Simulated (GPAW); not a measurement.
Ru:

```
CELL_PARAMETERS angstrom
2.70580 0.00000 0.00000
-1.35290 2.34329 0.00000
0.00000 0.00000 4.28190
ATOMIC_POSITIONS crystal
Ru 0.66667 0.33333 0.75000
Ru 0.33333 0.66667 0.25000
```

```yaml
Program: GPAW 26.7.0
Task: relaxation of cell and atoms
Functional: PBEsol
Dispersion: D3
Potentials_or_basis: PAW data sets generated in the run's folder for this functional
Cutoff: 600 eV
Basis: pw
k_mesh: 8 × 8 × 5
Occupations: fermi-dirac, width 0.05 eV
Spin: no spin polarisation
```

At the start: pressure -13.8 GPa; volume 13.57 Å³/atom.

Question: Where does the relaxation end?

Answer: Over 4 steps the energy falls by 24.1 meV/atom and the volume is 13.01 Å³/atom (-4.1 %); space group P6_3/mmc (No. 194, to 0.05 Å).

Step by step:
```
step  energy change (eV)  largest force (eV/Å)  pressure (GPa)  volume (Å³)
   1              0.0000                0.0000          -13.79        27.15
   2             -0.0406                0.0000           -5.96        26.48
   3             -0.0482                0.0000            0.37        26.00
   4             -0.0483                0.0000           -0.01        26.03
```

Final structure:
```yaml
crystal:
  lattice:
    - [2.66876, 0.00000, 0.00000]
    - [-1.33438, 2.31122, 0.00000]
    - [0.00000, 0.00000, 4.21954]
  atoms:
    - { symbol: Ru, position: [0.66667, 0.33333, 0.75000] }
    - { symbol: Ru, position: [0.33333, 0.66667, 0.25000] }
```

Caveat: the real-space grid changes only in steps as the cell moves; pairwise dispersion overbinds metals, which lowers pressure and volume.

The PBEsol+D3 cell relaxation behind this (2 atoms in its input) took 61 s (wall time) on one thread of Arm Neoverse V1. The host was shared with other jobs, which can slow a run.
